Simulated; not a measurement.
Space group P3m1 (No. 156). a = 3.455 Å, b = 3.455 Å, c = 11.249 Å, α = 90.00°, β = 90.00°, γ = 120.00°
```tsv
atom	site	symmetry	x	y	z
In	1a	3m.	0.0000	0.0000	0.7495
In	1b	3m.	0.3333	0.6667	0.0090
In	1b	3m.	0.3333	0.6667	0.4899
Ga	1a	3m.	0.0000	0.0000	0.2465
N	1a	3m.	0.0000	0.0000	0.0752
N	1a	3m.	0.0000	0.0000	0.5577
N	1b	3m.	0.3333	0.6667	0.2958
N	1b	3m.	0.3333	0.6667	0.8171
```

Equation of state of this In₃GaN₄ structure (not necessarily the ground state), with shape and atoms relaxed at each volume where symmetry leaves them free. These are results of DFT r2SCAN, scalar-relativistic, plane waves, PAW, not measurements.

Plane waves to 500 eV, a k mesh through Γ of 12×12×4 on the computed 8-atom cell and Gaussian smearing (0.01 eV); no spin polarisation.

| V (Å³/atom) | E − E(largest V) (meV/atom) | P (GPa) | gap on mesh (eV) |
| --- | --- | --- | --- |
| 13.664 | 5.29 | 10.55 | 0.47 |
| 14.100 | -15.44 | 4.84 | 0.37 |
| 14.537 | -21.84 | 0.00 | 0.28 |
| 14.973 | -16.08 | -4.12 | 0.18 |
| 15.409 | 0.00 | -7.60 | 0.08 |

Q: Fit a third-order Birch–Murnaghan equation to E(V).

A: V0 = 14.54 Å³/atom, B0 = 149 GPa, B0' = 4.5.

Wall times with 8 atoms in the input, where recorded: r2SCAN fixed-volume relaxation (4 runs), 2 to 2.6 min each; r2SCAN cell relaxation, 3.4 min. They ran on 2 threads of Arm Neoverse V2. This isn't a like-for-like benchmark. The hosts were shared with other jobs. The program was a development build.
